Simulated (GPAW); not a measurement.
# EuMn2P2 (P-3m1) in GPAW: reference runs

Aim: a first look at EuMn2P2 with PBE, on the cell as given.

Everything below comes from runs of GPAW 26.7.0. Logs are shortened: lines on timing, memory, paths and dates and some standing lists are left out, and cuts for length are marked. The log counts tension as positive stress, the text compression.

**Experimental background.**

From “Magnetic phase crossover in strongly correlated EuMn2P2”, 2022, arxiv:2209.01707, for a bulk crystal of EuMn2P2: band gap 0.2 eV (from transport).

How close the calculation comes is told below.

## Step 1: Starting point

Symmetry: P-3m1, No. 164, trigonal system. Conventional cell: a = 4.143 Å, b = 4.143 Å, c = 7.034 Å, α = 90.00°, β = 90.00°, γ = 120.00°. Eu (site symmetry -3m) has 6 P at 3.01 Å as nearest neighbours. Around Mn (site symmetry 3m) lie 4 P at 2.53 to 2.54 Å. P (site symmetry 3m) has 4 Mn at 2.53 to 2.54 Å as nearest neighbours.

## Step 2: Single point, PBE, collinear spin, ferromagnetic start

Input file run.py:

```python
from ase import Atoms
from ase.dft.bandgap import bandgap
from ase.io import write
from ase.units import Bohr, GPa
from gpaw import GPAW, PW
from gpaw.elf import elf_from_dft_calculation

atoms = Atoms(['Eu', 'Mn', 'Mn', 'P', 'P'],
              cell=[[4.143, 0.0, 0.0],
                    [-2.0715, 3.5879432479, 0.0],
                    [0.0, 0.0, 7.034]],
              scaled_positions=[[0.0, 0.0, 0.0],
                                [0.6666666667, 0.3333333333, 0.38],
                                [0.3333333333, 0.6666666667, 0.62],
                                [0.6666666667, 0.3333333333, 0.74],
                                [0.3333333333, 0.6666666667, 0.26]],
              pbc=True)
atoms.set_initial_magnetic_moments([7.0, 4.0, 4.0, 0.0, 0.0])

calc = GPAW(mode=PW(800),
            xc='PBE',
            kpts={'size': (8, 8, 4), 'gamma': True},
            occupations={'name': 'fermi-dirac', 'width': 0.05},
            nbands=52,
            convergence={'density': 1e-05, 'energy': 1e-05},
            maxiter=150,
            txt='gpaw.txt')
atoms.calc = calc
energy = atoms.get_potential_energy()
forces = atoms.get_forces()
stress = atoms.get_stress()
calc.write('gs.gpw')
write('result.traj', atoms)
print(f'Energy: {energy:.6f} eV')
print('Forces (eV/A):')
print(forces.round(4))
print('Stress (GPa):', (stress / GPa).round(3))
print('Moments:', calc.get_magnetic_moments().round(3))
print('Fermi level:', round(calc.get_fermi_level(), 4), 'eV')
print(f'Gap: {bandgap(calc)[0]:.4f} eV, direct: {bandgap(calc, direct=True)[0]:.4f} eV')

# fields on the real-space grid
write('density.cube', atoms, data=calc.get_pseudo_density() * Bohr**3)
write('potential.cube', atoms, data=calc.get_electrostatic_potential())
write('spin.cube', atoms, data=(calc.get_pseudo_density(spin=0) - calc.get_pseudo_density(spin=1)) * Bohr**3)
write('elf.cube', atoms, data=elf_from_dft_calculation(calc).data)
```

Potentials or basis: GPAW PAW data sets (gpaw-data 1.2.1), pw.

On the command line:

```console
$ OMP_NUM_THREADS=1 python run.py
```

gpaw.txt:

```text
__  _  _
 | _ |_)|_||  |
 |__||  | ||/\| - 26.7.0

Input parameters:
  mode=PW(ecut=800.0),
  convergence={'density': 1e-05, 'energy': 1e-05},
  kpts=MonkhorstPack(size=(8, 8, 4), gamma=True),
  maxiter=150,
  nbands=52,
  occupations=Occupations(name='fermi-dirac', width=0.05),
  xc=XC(name='PBE')

Diagonalizing LCAO Hamiltonian
Converting LCAO to pw mode

             P
         Mn

             Mn
         P

       Eu

Atoms  # Å, Bohr magnetons
|   | symbol |         x |        y |        z |    initial magnetic moments |
|---|--------|-----------|----------|----------|-----------------------------|
| 0 |     Eu |  0.000000 | 0.000000 | 0.000000 | ( 0.0000,  0.0000,  7.0000) |
| 1 |     Mn |  2.071500 | 1.195981 | 2.672920 | ( 0.0000,  0.0000,  4.0000) |
| 2 |     Mn | -0.000000 | 2.391962 | 4.361080 | ( 0.0000,  0.0000,  4.0000) |
| 3 |      P |  2.071500 | 1.195981 | 5.205160 | ( 0.0000,  0.0000,  0.0000) |
| 4 |      P | -0.000000 | 2.391962 | 1.828840 | ( 0.0000,  0.0000,  0.0000) |

Unit cell  # Å
| periodic |         x |        y |        z |  lengths |     angles |
|----------|-----------|----------|----------|----------|------------|
|      yes |  4.143000 | 0.000000 | 0.000000 | 4.143000 |  90.000000 |
|      yes | -2.071500 | 3.587943 | 0.000000 | 4.143000 |  90.000000 |
|      yes |  0.000000 | 0.000000 | 7.034000 | 7.034000 | 120.000000 |

Number of symmetries: 12
Symmetry operations  # r_c * U_cc + t_c -> r_c
|    | kind |            matrix            |
|----|------|------------------------------|
|  0 |  σ   |  1, 1, 0,  0,-1, 0,  0, 0, 1 |
|  1 |  S6  |  1, 1, 0, -1, 0, 0,  0, 0,-1 |
|  2 |  E   |  1, 0, 0,  0, 1, 0,  0, 0, 1 |
|  3 |  C2  |  1, 0, 0, -1,-1, 0,  0, 0,-1 |
|  4 |  C2  |  0, 1, 0,  1, 0, 0,  0, 0,-1 |
|  5 |  C3  |  0, 1, 0, -1,-1, 0,  0, 0, 1 |
|  6 |  S6  |  0,-1, 0,  1, 1, 0,  0, 0,-1 |
|  7 |  σ   |  0,-1, 0, -1, 0, 0,  0, 0, 1 |
|  8 |  σ   | -1, 0, 0,  1, 1, 0,  0, 0, 1 |
|  9 |  i   | -1, 0, 0,  0,-1, 0,  0, 0,-1 |
| 10 |  C3  | -1,-1, 0,  1, 0, 0,  0, 0, 1 |
| 11 |  C2  | -1,-1, 0,  0, 1, 0,  0, 0,-1 |

BZ-sampling:
  Number of BZ points: 256
  Number of IBZ points: 35

  Monkhorst-Pack size: [8, 8, 4]
  Monkhorst-Pack shift: [0.0625, 0.0625, 0.125]

K-points  # in reciprocal-cell coordinates
|     |                                coordinates |     weight |
|-----|--------------------------------------------|------------|
|   0 | (  0.00000000,   0.00000000,   0.00000000) | 0.00390625 |
|   1 | (  0.00000000,   0.00000000,   0.25000000) | 0.00781250 |
|   2 | (  0.00000000,   0.00000000,   0.50000000) | 0.00390625 |
|   3 | (  0.12500000,   0.00000000,  -0.25000000) | 0.02343750 |
|   4 | (  0.12500000,   0.00000000,   0.00000000) | 0.02343750 |
|   5 | (  0.12500000,   0.00000000,   0.25000000) | 0.02343750 |
|   6 | (  0.12500000,   0.00000000,   0.50000000) | 0.02343750 |
|   7 | (  0.25000000,  -0.12500000,   0.00000000) | 0.02343750 |
|   8 | (  0.25000000,  -0.12500000,   0.25000000) | 0.04687500 |
|   9 | (  0.25000000,  -0.12500000,   0.50000000) | 0.02343750 |
[... 113 lines left out ...]
  Maximum mixing coefficient: 0.75
  Old densities: 10
  SVD Regularization: 0.005
  Good broyden scale: 1.0
  Trust region scale: 1.0
  Backstep threshold: 4.0
  History deletion threshold: 6.0
  Fourier metric: weight=20.0, sigma=0.015

occupation numbers:
  Fermi-Dirac:
    width: 0.0500  # eV

poisson solver:
  ecut: 6400.0  # eV

xc functional:
  name: PBE with 2 nearest neighbor stencil

convergence criteria:
- Maximum integral of absolute [dens]ity change: 1e-05 electrons / valence electron
- Maximum [total energy] change in last 3 cyles: 1e-05 eV / valence electron
- Maximum integral of absolute [eigenst]ate change: 4e-08 eV^2 / valence electron
maximum number of iterations: 150

SCF iterations
|iter     | |      energy | eigst |  dens |  magmom |
|---------|-|-------------|-------|-------|---------|
|iter:   1| |  -55.244170 | +0.60 |       | +15.0321|
|iter:   2| |  -56.707446 | -0.01 | -0.34 | +14.4305|
|iter:   3| |  -43.219762 | -0.92 | -0.32 | +14.2523|
|iter:   4| |  -42.950401 | -2.19 | -1.13 | +14.3060|
|iter:   5| |  -42.729300 | -1.89 | -1.19 | +14.4634|
|iter:   6| |  -42.720342 | -2.74 | -1.18 | +14.4061|
|iter:   7| |  -42.719871 | -2.26 | -1.27 | +14.2297|
|iter:   8| |  -42.753587 | -2.88 | -1.65 | +14.0604|
|iter:   9| |  -42.763061 | -3.11 | -1.82 | +13.9573|
|iter:  10| |  -42.773355 | -3.28 | -2.02 | +13.8141|
|iter:  11| |  -42.779474 | -3.28 | -2.19 | +13.6835|
|iter:  12| |  -42.780306 | -3.68 | -2.36 | +13.6416|
|iter:  13| |  -42.781214 | -4.56 | -2.87 | +13.6395|
|iter:  14| |  -42.781234 | -4.99 | -3.22 | +13.6410|
|iter:  15| |  -42.781304c| -5.49 | -3.26 | +13.6448|
|iter:  16| |  -42.781374c| -5.96 | -3.56 | +13.6394|
|iter:  17| |  -42.781451c| -5.94 | -3.71 | +13.6332|
|iter:  18| |  -42.781440c| -7.13 | -4.34 | +13.6315|
|iter:  19| |  -42.781446c| -7.99c| -4.61 | +13.6316|
|iter:  20| |  -42.781442c| -7.82c| -5.07c| +13.6319|

Converged in 20 steps
Energy contributions relative to reference atoms: (reference = -376714.815075)

Energy contributions:
  Kinetic:           4.793126
  Coulomb:          -5.730066
  Zero:              0.668954
  External:          0.000000
  Xc:              -42.482645
  Entropy:          -0.061621
  Spinorbit:         0.000000
  ----------------------------
  Free energy:     -42.812252
  Extrapolated:    -42.781442

dipole moment: (-11.558293, -20.019552, -39.247423)  # |e|*Ang

Total magnetic moment: (0.000000, 0.000000, 13.631889)

Local magnetic moments
|        x |        y |         z |
|----------|----------|-----------|
| 0.000000 | 0.000000 |  6.506029 |  # Eu   0
| 0.000000 | 0.000000 |  3.202408 |  # Mn   1
| 0.000000 | 0.000000 |  3.202408 |  # Mn   2
| 0.000000 | 0.000000 | -0.081859 |  # P    3
| 0.000000 | 0.000000 | -0.081859 |  # P    4

Fermi level: 6.857
Eigenvalues  # (at kpt = [0.000, 0.000, 0.000])
| band index |      eig [eV] | occ [0-1] |      eig [eV] | occ [0-1] |
|------------|---------------|-----------|---------------|-----------|
|          0 |       -73.895 |     1.000 |       -70.347 |     1.000 |
|        ... |               |           |               |           |
|         20 |         4.493 |     1.000 |         6.729 |     0.929 |
|         21 |         4.493 |     1.000 |         6.729 |     0.928 |
|         22 |         5.045 |     1.000 |         8.115 |     0.000 |
|         23 |         5.318 |     1.000 |         8.116 |     0.000 |
|         24 |         5.318 |     1.000 |         8.118 |     0.000 |
|         25 |         6.188 |     1.000 |         8.812 |     0.000 |
[... 8 lines left out ...]
|         34 |         8.088 |     0.000 |        11.062 |     0.000 |
|         35 |         8.295 |     0.000 |        11.114 |     0.000 |
|        ... |               |           |               |           |
|         51 |        18.308 |     0.000 |        19.710 |     0.000 |

No gap
No difference between direct/indirect transitions

Forces  # eV/Ang
|        x |        y |        z |
|----------|----------|----------|
|  0.00000 |  0.00000 |  0.00000 |  # Eu   0
| -0.00000 |  0.00000 |  0.21779 |  # Mn   1
|  0.00000 | -0.00000 | -0.21779 |  # Mn   2
| -0.00000 |  0.00000 | -1.04888 |  # P    3
|  0.00000 | -0.00000 |  1.04888 |  # P    4

Stress tensor  # eV/Ang^3
|        x |         y |         z |
|----------|-----------|-----------|
| 0.055950 |  0.000000 |  0.000000 |
| 0.000000 |  0.055950 | -0.000000 |
| 0.000000 | -0.000000 |  0.058577 |

# Writing to gs.gpw (mode='')
```

It took 11 min on 1 thread of Arm Neoverse V2, shared host; peak memory 0.63 GiB.

Results:

- Free energy: -42.8123 eV
- Pressure: -9.1 GPa
- Largest force: 1.049 eV/Å
- Band gap on the k mesh: none (metal or under the smearing width)
- Net moment: 13.63 μB per cell
- Site moments: Eu +6.51; Mn +3.20; P -0.08 μB

Forces on the atoms (eV/Å):
```
Eu   0.000  0.000  0.000
Mn   0.000  0.000  0.218
Mn   0.000  0.000 -0.218
P    0.000  0.000 -1.049
P    0.000  0.000  1.049
```

Levels at points of the mesh, in eV from the Fermi level:
Spin up:
| k point | band 31 | band 32 | band 33 | band 34 | band 35 | band 36 | band 37 | band 38 | band 39 | band 40 |
| --- | --- | --- | --- | --- | --- | --- | --- | --- | --- | --- |
| (0.00, 0.00, 0.00) | -0.33 | -0.32 | -0.11 | -0.11 | 1.23 | 1.44 | 1.48 | 1.48 | 2.13 | 2.58 |
| (0.00, 0.00, 0.50) | -0.36 | -0.32 | -0.29 | -0.02 | -0.02 | 0.96 | 0.96 | 2.24 | 2.71 | 2.71 |
| (0.50, 0.50, 0.00) | -0.40 | -0.37 | -0.36 | -0.34 | -0.19 | -0.17 | 0.14 | 2.01 | 3.86 | 4.02 |
| (0.50, 0.50, 0.50) | -0.41 | -0.41 | -0.37 | -0.34 | -0.33 | 0.44 | 0.82 | 1.41 | 3.27 | 3.30 |
Spin down:
```
           k point  band 19  band 20  band 21  band 22  band 23  band 24  band 25  band 26
(0.00, 0.00, 0.00)    -2.30    -2.16    -0.13    -0.13     1.26     1.26     1.26     1.95
(0.00, 0.00, 0.50)    -2.11    -2.11     0.09     0.09     0.95     0.95     1.36     1.48
(0.50, 0.50, 0.00)    -2.48    -2.14    -0.54    -0.05     0.13     0.92     0.99     1.26
(0.50, 0.50, 0.50)    -2.29    -2.22    -0.11    -0.07    -0.02     0.54     1.16     1.25
```

Caveat: one-centre terms of the f shell are cut off; spin-orbit coupling is left out, which moves the levels of the heavy elements; without U or exact exchange the f levels are misplaced, which can close gaps and shift moments and volumes; only a ferromagnetic start was run, and an antiferromagnetic order may lie lower in energy; forces of over 1 eV/Å show positions far from the minimum, so gaps and moduli don't describe the material at rest.

## Step 3: Comparison with measurements

Step 2. A measured gap of EuMn2P2 is 0.2 eV (from transport; “Magnetic phase crossover in strongly correlated EuMn2P2”, 2022, arxiv:2209.01707); the calculated 0.00 eV misses it by -0.20 eV. Spin-orbit coupling on Eu is left out. The value is that of PBE on a finite k mesh, which can miss the band edges, without temperature or zero-point motion. Semilocal functionals fall short of measured gaps as a rule. The run's magnetic order (collinear spin, ferromagnetic start) needn't be the measured crystal's.
